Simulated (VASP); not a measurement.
The system is InTe.

```
CELL_PARAMETERS angstrom
0.00000 2.88500 2.88500
2.88500 0.00000 2.88500
2.88500 2.88500 0.00000
ATOMIC_POSITIONS crystal
In 0.00000 0.00000 0.00000
Te 0.50000 0.50000 0.50000
```

Base run:

- Program: VASP 6.6.1
- Functional: PBEsol
- Potentials or basis: VASP PAW PBE potentials, release 64 (In_d, Te)
- Cutoff: 520 eV
- k mesh: 10 × 10 × 10
- Occupations: fermi-dirac, width 0.03 eV
- Spin: no spin polarisation

Its results: band gap on the k mesh none (metal or under the smearing width); pressure 15.7 GPa.

Question: The run is repeated on the same cell with these changes: functional from PBEsol to r2SCAN; further incar settings from ALGO = Fast; EDIFF = 1e-08; NBANDS = 16 to ALGO = Normal; EDIFF = 1e-06; NBANDS = 16. What comes out?

Answer: Band gap on the k mesh none (metal or under the smearing width); pressure 19.0 GPa.

Caveats: so large a pressure means that the cell lies far from this level's equilibrium, or that cutoff or potentials fall short; the potentials were made for another functional, which shifts forces and pressure.

Time and hardware: of two timed runs behind this (inputs of 2 atoms), the shorter took 30 s of wall time and the longer 71 s, on one MPI rank of Intel Xeon 6975P-C (Granite Rapids). Of these: r2SCAN single point, 71 s. Launch command: `mpirun -np 1 vasp_std > vasp.out`. The hosts were shared with other jobs, which can slow a run.
